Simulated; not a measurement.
Debugging a band structure of CrO2, space group P4_2/mnm (Python API).

Script `cro2_bands.py`:
```python
# -*- coding: utf-8 -*-
"""Bands of CrO2 along a path through the zone."""

import dft as az
import numpy as np

FUNCTIONAL = "pbesol"
KSPACING = 0.4
FILLING = "fermi_dirac"
SIGMA = 0.15
N_EMPTY = 6


def main():
    xtal = (
        az.Lattice.of([4.421, 0.0, 0.0], [0.0, 4.421, 0.0], [0.0, 0.0, 2.917])
        .atom("Cr", [0.0, 0.0, 0.0])
        .atom("Cr", [0.5, 0.5, 0.5])
        .atom("O", [0.301, 0.301, 0.0])
        .atom("O", [0.199, 0.801, 0.5])
        .atom("O", [0.699, 0.699, 0.0])
        .atom("O", [0.801, 0.199, 0.5])
        .moments(Cr=2.1)
    )

    # vertices of the path, as fractions of the reciprocal vectors
    path = [
        ("G", (0.0, 0.0, 0.0)),
        ("X", (0.0, 0.5, 0.0)),
        ("M", (0.5, 0.5, 0.0)),
        ("G", (0.0, 0.0, 0.0)),
        ("Z", (0.0, 0.0, 0.5)),
        ("R", (0.0, 0.5, 0.5)),
    ]
    calc = (
        xtal.calculation()
        .basis(21 * az.Ha)
        .hubbard("Cr", "d", u_eff=5.0)
        .functional(FUNCTIONAL)
        .kpoints(spacing=KSPACING, center="monkhorst-pack")
        .occupations(FILLING, width=SIGMA)
        .spin("collinear")
        .band_structure([point for _, point in path], intervals=10)
        .scf(extra_bands=N_EMPTY)
    )
    session = calc.session()
    planned = session.plan(threads=1)
    done = planned.execute()
    r = done.report

    n_atoms = len(r["lattice"]["sites"])
    print("F =", round(r["free_energy_ev"], 4), "eV for", n_atoms, "atoms")
    print("E(sigma -> 0) =", round(r["energy_sigma0_ev"], 4), "eV, TS =", round(r["entropy_ts_ev"], 5), "eV")
    print("closed by", r["closed_by"], "after", r["n_iterations"], "iterations")

    bands = done.band_structure()
    fermi = bands.fermi_energy_ev
    print(f"zero of the bands: {fermi:.3f} eV, the Fermi level found on the SCF mesh")
    for spin, channel in enumerate(bands.channels):
        print("channel", spin, "- computed levels within 6 eV of the Fermi level")
        for i, (label, _) in enumerate(path):
            levels = channel.eigenvalues_ev[i * 10] - fermi
            print(f"  {label:3s}", " ".join(f"{e:7.3f}" for e in levels if abs(e) < 6))


if __name__ == "__main__":
    main()
```

`python cro2_bands.py` gives:
```text
Traceback (most recent call last):
  File "cro2_bands.py", line 67, in <module>
    main()
    ~~~~^^
  File "cro2_bands.py", line 46, in main
    session = calc.session()
  ...
dft.errors.InputError: .kpoints: center="monkhorst-pack" beside spacing= or density=, whose divisions the engine derives: the centring is half a step where a division is even and none where it is odd, and no deck key says so. Give the divisions (mesh= or length=), or center="gamma", with shift=0.5 for a mesh half a step off Γ  [kpoints.mp_grid.shift]
```
(Library frames cut from the traceback.)

Why does it end like this?

The fault: a Monkhorst-Pack centre can't go with a spacing. The change:

```diff
--- before
+++ after
@@ -7,3 +7,3 @@
 FUNCTIONAL = "pbesol"
-KSPACING = 0.4
+KMESH = (5, 5, 7)
 FILLING = "fermi_dirac"
@@ -39,3 +39,3 @@
         .functional(FUNCTIONAL)
-        .kpoints(spacing=KSPACING, center="monkhorst-pack")
+        .kpoints(*KMESH, center="gamma")
         .occupations(FILLING, width=SIGMA)
```

With that change:

```console
$ python cro2_bands.py
DeckWarning: the band count 32 (scf.n_extra_bands) hosts the net moment |M| = 4.2000 μB (N_el = 52) but caps the reachable moment at 2·n_bands − N_el = 12.0000 μB, below the 35 bands that the automatic rule leaves for it — a moment growing past the seed, or the majority channel's smearing tail, pins there with fewer empty majority states than that count leaves; raise or omit scf.n_extra_bands unless the cap is intended
F = -8935.3457 eV for 6 atoms
E(sigma -> 0) = -8935.288 eV, TS = 0.11555 eV
closed by deck_thresholds after 13 iterations
zero of the bands: 10.156 eV, the Fermi level found on the SCF mesh
channel 0 - computed levels within 6 eV of the Fermi level
  G    -4.817  -4.817  -3.181  -3.181  -2.963  -2.759  -2.419  -2.419  -2.309  -2.213  -0.885  -0.389  -0.389   0.238   1.107   1.868   4.421
  X    -4.759  -4.759  -4.455  -4.455  -4.005  -4.005  -3.712  -3.712  -1.782  -1.782  -0.754  -0.754  -0.712  -0.712   0.216   0.216   4.093   4.093
  M    -4.923  -4.923  -3.952  -3.952  -3.294  -3.294  -2.683  -2.683  -2.376  -2.376  -1.797  -1.797  -1.407  -1.407   1.009   1.009   3.412   3.412
  G    -4.817  -4.817  -3.181  -3.181  -2.963  -2.759  -2.419  -2.419  -2.309  -2.213  -0.885  -0.389  -0.389   0.238   1.107   1.868   4.421
  Z    -5.860  -5.860  -5.855  -5.855  -4.851  -4.851  -4.017  -4.017  -3.503  -3.503  -2.168  -2.168  -2.112  -2.112  -0.044  -0.044   0.614   0.614   3.226   3.226
  R    -4.939  -4.939  -4.322  -4.322  -3.793  -3.793  -3.109  -3.109  -2.732  -2.732  -1.887  -1.887  -1.077  -1.077   0.909   0.909   2.347   2.347
channel 1 - computed levels within 6 eV of the Fermi level
  G    -5.444  -5.378  -3.931  -3.931  -3.532  -3.532  -2.970  -1.228  -1.024  -1.024  -0.664   3.502   3.510   3.706   3.857   3.857   4.428   5.074
  X    -5.467  -5.467  -3.942  -3.942  -3.715  -3.715  -3.655  -3.655  -2.228  -2.228  -1.426  -1.426   3.975   3.975   4.394   4.394   4.490   4.490   5.689   5.689
  M    -5.973  -5.973  -4.017  -4.017  -3.750  -3.750  -2.497  -2.497  -2.067  -2.067  -1.824  -1.824   3.350   3.350   3.878   3.878   4.671   4.671   5.816   5.816
  G    -5.444  -5.378  -3.931  -3.931  -3.532  -3.532  -2.970  -1.228  -1.024  -1.024  -0.664   3.502   3.510   3.706   3.857   3.857   4.428   5.074
  Z    -5.115  -5.115  -4.540  -4.540  -4.081  -4.081  -3.277  -3.277  -3.049  -3.049  -2.143  -2.143   4.130   4.130   4.643   4.643   4.726   4.726   5.401   5.401
  R    -5.547  -5.547  -4.416  -4.416  -4.340  -4.340  -3.346  -3.346  -2.433  -2.433  -1.758  -1.758   3.395   3.395   4.358   4.358   4.918   4.918   4.983   4.983
```
(Warnings from the package without file and line.)

What to keep in mind:
- Absolute energies stand on the zero of these potentials, so only differences at equal settings mean something. A total without «per atom» is that of the cell as typed.
- Other magnetic orders than the one started from may lie lower.
- The computed bands are complete only to about 2.4 eV above the Fermi level.
- The mesh is modest for a metal, so energies can be off by several to tens of meV an atom and pressures by half a GPa or more; differences at equal mesh fare better.
- The structure is a deposited one; some such entries were measured under pressure or heat, so a shift against it needn't be the functional's error alone.
- Gaps and levels are Kohn-Sham values on a finite set of k-points.
- Wall time of the script: 18 s on 1 thread of Arm Neoverse V1, on a shared host, peak memory 0.53 GiB.

(A comment or docstring line of the script was reworded after the run, the code is as it ran; lines on the test bed's own set-up are left out of the output.)
